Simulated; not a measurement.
Theory: DFT PBE, scalar-relativistic, plane waves, PAW. Settings: cutoff 420 eV, Γ-centred meshes spaced at most about 0.3 Å⁻¹ (2π included), Gaussian smearing. No spin polarisation.

Temperature and zero-point effects are left out.

Compare these two cells of SnCl2, each relaxed at this level.

A.

```cif
data_structure
_symmetry_space_group_name_H-M 'R-3m:H'
_symmetry_Int_Tables_number 166
_cell_length_a 4.3070
_cell_length_b 4.3070
_cell_length_c 19.4191
_cell_angle_alpha 90.000
_cell_angle_beta 90.000
_cell_angle_gamma 120.000
_cell_volume 311.97
loop_
_atom_site_label
_atom_site_type_symbol
_atom_site_symmetry_multiplicity
_atom_site_Wyckoff_symbol
_atom_site_fract_x
_atom_site_fract_y
_atom_site_fract_z
_atom_site_occupancy
Sn1 Sn 3 a 0.00000 0.00000 0.00000 1
Cl1 Cl 6 c 0.66667 0.33333 0.07613 1
```

B.

```cif
data_structure
_symmetry_space_group_name_H-M 'P-42_1m'
_symmetry_Int_Tables_number 113
_cell_length_a 6.8177
_cell_length_b 6.8177
_cell_length_c 4.0467
_cell_angle_alpha 90.000
_cell_angle_beta 90.000
_cell_angle_gamma 90.000
_cell_volume 188.09
loop_
_atom_site_label
_atom_site_type_symbol
_atom_site_symmetry_multiplicity
_atom_site_Wyckoff_symbol
_atom_site_fract_x
_atom_site_fract_y
_atom_site_fract_z
_atom_site_occupancy
Sn1 Sn 2 b 0.00000 0.00000 0.50000 1
Cl1 Cl 4 e 0.26044 0.76044 0.16251 1
```

Question: Which form is favoured at zero pressure, and by what margin per atom?

Answer: A is lower, by 99 meV/atom. A has the cadmium chloride type, space group R-3m (No. 166), 34.7 Å³/atom and a gap of 2.34 eV on its mesh; B has space group P-42_1m (No. 113), 31.3 Å³/atom and a gap of 0.73 eV. Counting Cl atoms around Sn (those within 1.25 times the shortest such distance or 1.15 times the sum of covalent radii, 1.27 where that leaves under three; the shortest distance is added where it exceeds 1.18 times the sum of covalent radii), A has Sn 6 from 2.9 Å and B has Sn 4. In A, Sn is surrounded by 6 Cl at 2.89 Å; Cl is surrounded by 3 Sn at 2.89 Å. In B, Sn is surrounded by 4 Cl at 2.77 Å; Cl has 2 Sn at 2.77 Å. Both come from invented guesses. The lowest form computed isn't among them: it has space group Pnma (No. 62), 30.7 Å³/atom, is reached from a cell as deposited in COD and lies 26 meV/atom below the best shown. Checks on B: imaginary modes on a 1×1×2 q mesh (to 93i cm⁻¹).

Weakly bound directions are ill-defined at this level, which has no dispersion term (R-3m, P-42_1m), and this can change margins and order among such cells. Kohn–Sham gaps at this level usually fall short of measured ones. Cells relaxed within their symmetry can be saddle points. Some structure types and database cells were kept out of the candidates from the start, so a known form may be missing.
